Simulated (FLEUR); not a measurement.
The system is SnSe.

```xyz
2
Lattice="0.0000 3.0100 3.0100 3.0100 0.0000 3.0100 3.0100 3.0100 0.0000" Properties=species:S:1:pos:R:3 pbc="T T T"
Sn    0.0000    0.0000    0.0000
Se    3.0100    3.0100    3.0100
```

Measurements of this composition are mostly on another form, of space group No. 62.

- Program: FLEUR MaX-R8.1 (later development tree)
- Task: single point
- Functional: PBEsol
- Potentials or basis: all-electron
- Basis: FLAPW
- Kmax: 4.1 1/bohr
- k mesh: 8 × 8 × 8
- Occupations: fermi-dirac, width 0.05 eV
- Spin: no spin polarisation
- Gmax: 12.7 1/bohr
- Muffin-tin radii: Sn 2.63, Se 2.48 bohr
- lmax: Sn 10, Se 10
- lnonsphr: Sn 10, Se 10
- Local orbitals a species: Sn 5, Se 4
- Max iterations: 60
- Mixing factor: 0.05
- Mixer: Anderson
- Mixer history: 15

On this cell: band gap on the k mesh 0.65 eV, direct.

The same run follows on a disturbed copy (atoms moved at random, drawn with an rms of 0.05 Å):

```
Sn Se
1.0
     0.00000    3.01000    3.01000
     3.01000    0.00000    3.01000
     3.01000    3.01000    0.00000
Sn Se
1 1
Direct
  0.98160 0.00231 0.00640
  0.49638 0.50511 0.50362
```

What does the disturbed cell give?

The energy moves by -0.0 meV/atom; band gap on the k mesh 0.64 eV, direct.

Caveats: spin-orbit coupling is left out, which moves the levels of the heavy elements.

A k mesh can miss the band edges.

Timing: of two timed runs behind this (PBEsol single point; inputs of 2 atoms), the shorter needed 69 s of wall time and the longer 11 min, on one thread of Intel Xeon Platinum 8375C (Ice Lake). Launch command: `inpgen -f crystal.txt -profile fastHighL; fleur_MPI`. The hosts were shared with other jobs.
